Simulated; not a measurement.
# LiPt: energy less free atoms and pressure against volume scale

All results are calculated. Periodic Kohn-Sham DFT of a crystal at fixed atoms, scaled to volume_scale times the given cell; pressure positive in compression, energy less spherical unpolarised free atoms, largest_vzz the field gradient of largest size among the nuclei.

The cell before it is scaled or strained (space group P-6m2, No. 187):
```
CELL_PARAMETERS angstrom
2.72800 0.00000 0.00000
-1.36400 2.36250 0.00000
0.00000 0.00000 4.22600
ATOMIC_POSITIONS crystal
Li 0.00000 0.00000 0.50000
Pt 0.66667 0.33333 0.00000
```

Settings of every row: method all-electron LAPW; functional PBE; relativity scalar; k mesh 17x17x10; filling fermi-dirac; smearing width 0.03 eV; basis error target 0.5 meV/atom; nucleus gaussian.

Atom start moment: 0 on all atoms.

Limits: no spin-orbit coupling on heavy atoms.

| row | volume scale | V (Å³/atom) | energy less free atoms (eV/atom) | pressure (GPa) |
| --- | --- | --- | --- | --- |
| 1 | 0.9405 | 12.808 | -4.5756 | 13.246 |
| 2 | 0.98 | 13.346 | -4.608 | 6.326 |
| 3 | 1 | 13.618 | -4.6162 | 3.393 |
| 4 | 1.02 | 13.89 | ? | ? |
| 5 | 1.06 | 14.435 | -4.6147 | -3.584 |

Question: what energy less free atoms and pressure should row 4 give?

Worked fit of energy less free atoms. Take u = (V_r/V)^(2/3) − 1 with V_r = 13.482 Å³ an atom, which is twice the finite (Eulerian) strain; such expansions in the strain, on which the Birch-Murnaghan equation of state is built, carry the rest volume and the bulk modulus. The shown rows have u = 0.03478, 0.00678, -0.00667, -0.04451. Least squares give energy less free atoms = −4.61271 + 0.6183 × u + 12.893 × u² eV/atom; a straight line predicts inner rows, each left out in turn, worse (root mean square 0.013 against 0.00014 eV/atom). The rows lie off it by 0.0000, -0.0001, 0.0001, 0.0000. Its lowest point lies at u = -0.0240, or V = 13.98 Å³ an atom, and the curvature there gives the bulk modulus at fixed shape and fractions, B = (4/9)(1 + u)² E″(u)/V = 125 GPa. Letting shape and atoms relax would as a rule lower it, by much in layered, chain or molecular crystals. The withheld row has u = -0.01968, so the fit gives −4.61271 + 0.6183 × (-0.01968) + 12.893 × (-0.01968)² = -4.6199 eV/atom.

The calculation gave -4.6197 eV/atom. The fit lies 0.0002 eV/atom (0.45 % of the column's range) below it; its largest miss of a shown row is 0.0001 eV/atom.

Worked fit of pressure. Take u = (V_r/V)^(2/3) − 1 with V_r = 13.482 Å³ an atom, which is twice the finite (Eulerian) strain; such expansions in the strain, on which the Birch-Murnaghan equation of state is built, carry the rest volume and the bulk modulus. The shown rows have u = 0.03478, 0.00678, -0.00667, -0.04451. Least squares give pressure = 4.8171 + 218.81 × u + 675.77 × u² GPa; a straight line predicts inner rows, each left out in turn, worse (root mean square 0.69 against 0.011 GPa). The rows lie off it by 0.001, -0.006, 0.005, -0.001 (root mean square 0.004 GPa). The pressure vanishes at u = -0.0238, or V = 13.98 Å³ an atom, and there the bulk modulus at fixed shape and fractions is B = −V dP/dV = (2/3)(1 + u) dP/du = 122 GPa. Letting shape and atoms relax would as a rule lower it, by much in layered, chain or molecular crystals. The withheld row has u = -0.01968, so the fit gives 4.8171 + 218.81 × (-0.01968) + 675.77 × (-0.01968)² = 0.773 GPa.

The calculation gave 0.789 GPa. The fit lies 0.016 GPa (2 % of the value, 0.095 % of the column's range) below it; its largest miss of a shown row is 0.006 GPa.

Time and hardware: 5 timed runs behind this (inputs of 2 atoms) took 2.1 to 2.6 min of wall time each (median 2.1 min), on one thread of Arm Neoverse N1. Launch command: `dft run input.yaml --threads 1 --pin off --max-ram 2048MiB --backend cpu --events-out ev --progress --plain --runs-dir out`. The hosts were shared, so the times are rough. The program was a development build.
